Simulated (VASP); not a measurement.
Write the native input for VASP 6.6.1 that does the following.

| Item | Value |
| --- | --- |
| Task | relaxation of cell and atoms |
| Functional | PBEsol |
| Potentials or basis | VASP PAW PBE potentials, release 64 (Ti_sv, Ni) |
| Cutoff | 600 eV |
| k mesh | 14 × 10 × 8 |
| Occupations | methfessel-paxton, width 0.1 eV |
| Spin | no spin polarisation |
| Further INCAR settings | ALGO = Normal; EDIFF = 1e-07; IBRION = 2; EDIFFG = -0.005; NSW = 90; ISIF = 3 |

The structure of TiNi lies in POSCAR:

```
TiNi                                    
1.0
    2.8852629276      0.0000000000     -0.1020247945
    0.0000000000      3.9832439410      0.0000000000
   -0.8066565019      0.0000000000      4.6415980878
  Ti              Ni            
     2     2
Direct
     0.3884455750543066    0.7500000000000000    0.7156792797610091
     0.6115544249456936    0.2500000000000000    0.2843207202389910
     0.9387047313473382    0.2500000000000000    0.8291730923886732
     0.0612952686526615    0.7500000000000000    0.1708269076113264
```

The input as run:

INCAR

```
SYSTEM = TiNi
PREC = Accurate
ENCUT = 600
EDIFF = 1E-7
ISMEAR = 1
SIGMA = 0.1
LREAL = .FALSE.
LASPH = .TRUE.
NELM = 80
ALGO = Normal
ISIF = 3
LWAVE = .FALSE.
LCHARG = .FALSE.
GGA = PS
IBRION = 2
NSW = 90
EDIFFG = -0.005
KPAR = 2
```

KPOINTS

```
regular mesh
0
G
  14 10 8
  0 0 0
```

Potentials or basis: VASP PAW PBE potentials, release 64 (Ti_sv, Ni).

Command:

```sh
$ cat potpaw_PBE.64/Ti_sv/POTCAR potpaw_PBE.64/Ni/POTCAR > POTCAR
$ mpirun -np 2 vasp_std > vasp.out
```

It gave:

| Quantity | Value |
| --- | --- |
| Relaxed volume | 13.26 Å³/atom |
| Relaxed cell | a = 2.890 Å, b = 3.979 Å, c = 4.714 Å, α = 90.00°, β = 102.00°, γ = 90.00° |
| Space group after relaxing (to 0.05 Å) | P2_1/m (No. 11) |
| Energy gained by relaxing | 0.0 meV/atom |
| Ionic steps | 12 |
| Pressure after relaxing | 0.0 GPa |
| Largest force after relaxing | 0.005 eV/Å |
| Band gap on the k mesh | none (metal or under the smearing width) |

Caveat: the PAW data sets were made with another functional, which shifts forces and pressure a little.

It took 11 min on 2 MPI ranks on Intel(R) Xeon(R) 6975P-C (Granite Rapids), with other jobs on the host, peak memory 0.6 GiB a rank.
